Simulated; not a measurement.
A crystal relaxed with r2SCAN in a plane-wave code has space group P-43m (No. 215) and a = 5.753 Å.

```
atom  site       x       y       z
  Zn    1a  0.0000  0.0000  0.0000
  Xx    3c  0.0000  0.5000  0.5000
   S    4e  0.7635  0.7635  0.2365
```

The r2SCAN gap is direct at Γ: 1.74 eV. The HSE06 gap is direct at Γ: 2.33 eV. Meshes: r2SCAN 4×4×4, HSE06 4×4×4. r2SCAN's ε∞ is 5.5 in all directions.

**Question.** Which element is Xx?
A. Mg
B. Cd
C. Hg

**Answer.** B. Xx is Cd: ZnCd3S4 (P-43m) from a database structure. Zn is surrounded by 4 S at 2.36 Å; Cd is surrounded by 4 S at 2.54 Å; S is surrounded by 1 Zn at 2.36 Å and 3 Cd at 2.54 Å.

No spin polarisation and no zero-point or thermal motion.

Spin-orbit coupling is left out.

The meshes of the hybrids are coarse, so their gaps aren't converged to the digits shown.

Time and hardware: 7 timed runs behind this (inputs of 8 atoms) took 6.6 s to 1.8 min of wall time each (median 18 s), on 4 threads of Arm Neoverse V2. The hosts were shared, and the program was a development build.
